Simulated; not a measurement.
## TaRu under changes of volume

One of the cells (16.185 Å³/atom); the others are scaled copies at fixed shape and fractional positions:

```
Ta Ru
1.0
     3.18700    0.00000    0.00000
     0.00000    3.18700    0.00000
     0.00000    0.00000    3.18700
Ta Ru
1 1
Cartesian
  1.5935 1.5935 1.5935
  0.0000 0.0000 0.0000
```

* Program: an electronic-structure code
* Functional: LDA
* Potentials or basis: all-electron LAPW, scalar-relativistic
* Cutoff: 271 eV (chosen from the basis error)
* Basis error allowed: 0.001 eV/atom
* k mesh: 8 × 8 × 8
* Occupations: fermi-dirac, width 0.05 eV
* Spin: no spin polarisation

```csv
volume (Å³/atom),energy over the lowest point (meV/atom),pressure (GPa)
15.214,0.00,-0.4
15.538,6.81,-6.1
15.861,?,?
16.185,51.83,-15.7
16.509,87.85,-19.7
16.833,131.57,-23.3
17.156,182.17,-26.6
```

**Question.** What does the run at 15.861 Å³/atom give?

**Answer.** Energy over the lowest point 24.47 meV/atom; pressure -11.2 GPa.

Worked out: A Birch-Murnaghan fit of order 3 (a polynomial in V^(-2/3)) to the other rows has its minimum at 15.19 Å³/atom, just outside them, with B0 = V·E''(V) = 284 GPa and B' = 4.3. It gives 24.45 meV/atom at 15.861 Å³/atom, against the run's 24.47, and -dE/dV = -11.2 GPa, against -11.2.

Energies are extrapolated to zero smearing.

The runs don't all hold the same shells in valence.

Run times: 7 timed runs behind this (LDA single point; inputs of 2 atoms) took 15 to 28 s of wall time each (median 21 s), on one thread of Intel Xeon at 2.7 GHz. Launch command: `dft run input.yaml --threads 1 --pin off --max-ram 3072MiB --backend cpu --events-out ev --progress --plain --runs-dir out`. The hosts were shared with other jobs. The program was a development build.
